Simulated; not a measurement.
**Equilibrium volume of Mg by functional**

```cif
data_structure
_symmetry_space_group_name_H-M 'P6_3/mmc'
_symmetry_Int_Tables_number 194
_cell_length_a 3.2093
_cell_length_b 3.2093
_cell_length_c 5.2103
_cell_angle_alpha 90.000
_cell_angle_beta 90.000
_cell_angle_gamma 120.000
_cell_volume 46.47
loop_
_atom_site_label
_atom_site_type_symbol
_atom_site_symmetry_multiplicity
_atom_site_Wyckoff_symbol
_atom_site_fract_x
_atom_site_fract_y
_atom_site_fract_z
_atom_site_occupancy
Mg1 Mg 2 c 0.33333 0.66667 0.25000 1
```

The runs use the primitive cell with vectors (3.209, 0.000, 0.000), (-1.605, 2.779, 0.000), (0.000, 0.000, 5.210) Å, to which the k mesh refers.

It takes space group P6_3/mmc (No. 194, hexagonal). Conventional cell: a = 3.209 Å, b = 3.209 Å, c = 5.210 Å, α = 90.00°, β = 90.00°, γ = 120.00°. Mg (site symmetry -6m2) has 12 Mg at 3.20 to 3.21 Å as nearest neighbours.

The cell is COD entry 9008506, as deposited and not checked against the literature; nothing was relaxed.

All-electron LAPW, scalar-relativistic.

The runs use a Γ-centred 12×12×7 k mesh, Fermi–Dirac smearing of 0.05 eV, basis error target 1 meV/atom, no spin polarisation.

With PBE, a Birch–Murnaghan fit over five volumes gives V0 = 22.91 Å³/atom, B0 = 36.1 GPa and B0′ = 4.05. At the listed cell (23.24 Å³/atom) the functionals give these pressures:

```csv
functional,P (GPa)
PBE,-0.49
LDA,-2.49
PBEsol,-1.16
r²SCAN,-1.14
```

Problem. Taking the stiffness at this cell, B = B0 + B0′P = 34.1 GPa, to hold for all functionals, estimate each one's zero-pressure volume for this shape.

Solution. Murnaghan's form from the cell, V0 = V (1 − B0′P/B)^(−1/B0′), gives LDA 21.80, PBEsol 22.51, r²SCAN 22.52 Å³/atom, against 22.91 for PBE; in length, LDA -1.7 %, PBEsol -0.6 %, r²SCAN -0.6 % from PBE. Each functional's own stiffness differs, by 20 to 30 % at times, and the shifts of volume are uncertain by as much.

Problem. A second LDA run at V/V(cell) = 1.04 gives -3.53 GPa. Use both LDA points to improve its estimate.

Solution. The mean modulus over that step is −ΔP/Δln V = 27 GPa. A Murnaghan curve with the same B0′ through both points has B0 = 39 GPa and V0 = 21.58 Å³/atom, which replaces the first estimate of 21.80.

Problem. A second PBEsol run at V/V(cell) = 0.96 gives 0.29 GPa. Use both PBEsol points to improve its estimate.

Solution. The mean modulus over that step is −ΔP/Δln V = 36 GPa. A Murnaghan curve with the same B0′ through both points has B0 = 37 GPa and V0 = 22.48 Å³/atom, which confirms the first estimate of 22.51.

Cost: 10 timed runs behind this (inputs of 2 atoms) took 3.7 to 11 s of wall time each (median 5.7 s), on one thread (processor not recorded). The program was a development build.
